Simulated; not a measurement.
An input and the part of its output that reports the observables at the nuclei.

The cell is a computed structure from the Materials Project (it need not be an observed phase), atoms as given.

```yaml
crystal:
  lattice:
    - [6.3243193342, 0.0, 0.0]
    - [-1.0646205717, 6.2796443892, 0.0]
    - [-0.9671896092, -1.2975225494, 6.3386249519]
  atoms:
    - { symbol: "Y", position: [0.6969927, 0.86530932, 0.39071181] }
    - { symbol: "Y", position: [0.38753356, 0.69964907, 0.86581875] }
    - { symbol: "Y", position: [0.3030073, 0.13469068, 0.60928819] }
    - { symbol: "Y", position: [0.61246644, 0.30035093, 0.13418125] }
    - { symbol: Zr, position: [0.0, 0.0, 0.0] }
    - { symbol: Zr, position: [0.8489183, 0.39738056, 0.67091647] }
    - { symbol: Zr, position: [0.1510817, 0.60261944, 0.32908353] }
    - { symbol: O, position: [0.58635141, 0.4169399, 0.82069646] }
    - { symbol: O, position: [0.82872648, 0.57001605, 0.4258344] }
    - { symbol: O, position: [0.41073013, 0.81165525, 0.56526102] }
    - { symbol: O, position: [0.41364859, 0.5830601, 0.17930354] }
    - { symbol: O, position: [0.17127352, 0.42998395, 0.5741656] }
    - { symbol: O, position: [0.58926987, 0.18834475, 0.43473898] }
    - { symbol: O, position: [0.02337108, 0.67851286, 0.88390213] }
    - { symbol: O, position: [0.92150913, 0.08676309, 0.69515677] }
    - { symbol: O, position: [0.68611988, 0.93342383, 0.05901323] }
    - { symbol: O, position: [0.97662892, 0.32148714, 0.11609787] }
    - { symbol: O, position: [0.07849087, 0.91323691, 0.30484323] }
    - { symbol: O, position: [0.31388012, 0.06657617, 0.94098677] }
kpoints:
  mp_grid: { grid: [4, 4, 4] }
scf:
  occupations: { method: fermi_dirac, width: 0.02 }
hamiltonian:
  xc: pbe
  pseudopotentials: { kind: paw }
output:
  forces: true
  stress: true
  populations: true
  efg:
    quadrupole_moments_barn: { Zr: -0.176, O: -0.02558 }
    contact_densities: true
```

```sh
dft run input.yaml --threads 1 --pin off --max-ram 2560MiB --backend cpu --events-out ev --progress --plain --runs-dir out
```

Of the output, the block on the nuclei alone is shown; the set-up, the SCF iterations, energies, forces and stress are cut. One atom of each set with nearly equal values is shown.

```
--- PAW observables at the nuclei: V_zz in 10²¹ V/m², potentials from the cell's mean, atoms counted from 1 ---
  atom   1  Y  V_zz =    -7.092975   η = 0.3442   by run symmetry: allowed
            electrostatic potential = -5717.282916 V   contact ρ = 443891.008370 e/Å³
  atom   2  Y  V_zz =    -6.618546   η = 0.6638   by run symmetry: allowed
            electrostatic potential = -5717.312216 V   contact ρ = 443891.026800 e/Å³
  atom   5  Zr V_zz =   +13.703302   η = 0.5846   by run symmetry: allowed   C_q = -58.3166 MHz
            electrostatic potential = -5924.711322 V   contact ρ = 490530.070695 e/Å³
  atom   6  Zr V_zz =    +9.375124   η = 0.8753   by run symmetry: allowed   C_q = -39.8973 MHz
            electrostatic potential = -5924.428136 V   contact ρ = 490528.590019 e/Å³
  atom   8  O  V_zz =    +1.733830   η = 0.9999   by run symmetry: allowed   C_q = -1.0724 MHz
            electrostatic potential = -626.756505 V   contact ρ = 2156.727143 e/Å³
  atom   9  O  V_zz =    +2.020123   η = 0.1524   by run symmetry: allowed   C_q = -1.2495 MHz
            electrostatic potential = -626.597046 V   contact ρ = 2156.576015 e/Å³
  atom  10  O  V_zz =    +1.827224   η = 0.8284   by run symmetry: allowed   C_q = -1.1302 MHz
            electrostatic potential = -626.878478 V   contact ρ = 2156.573812 e/Å³
  atom  14  O  V_zz =    +1.894804   η = 0.2571   by run symmetry: allowed   C_q = -1.1720 MHz
            electrostatic potential = -626.829228 V   contact ρ = 2157.031464 e/Å³
  atom  15  O  V_zz =    +1.371860   η = 0.3298   by run symmetry: allowed   C_q = -0.8485 MHz
            electrostatic potential = -626.518013 V   contact ρ = 2156.731269 e/Å³
  atom  16  O  V_zz =    -2.013275   η = 0.3915   by run symmetry: allowed   C_q = +1.2453 MHz
            electrostatic potential = -626.870479 V   contact ρ = 2156.720956 e/Å³
```

The run took 79 s of wall time (78 s of CPU time) and 1.1 GiB at its peak, on 1 thread of Intel Xeon Platinum 8488C (Sapphire Rapids) (x86_64; 32 cores open to the job, memory cap 2.5 GiB, no GPU), a shared host with a load of 0.6 a core.

Without spin–orbit coupling (the program notes it for Y and Zr) the gradients can shift by some per cent, and by up to a factor of two, as the program warns.
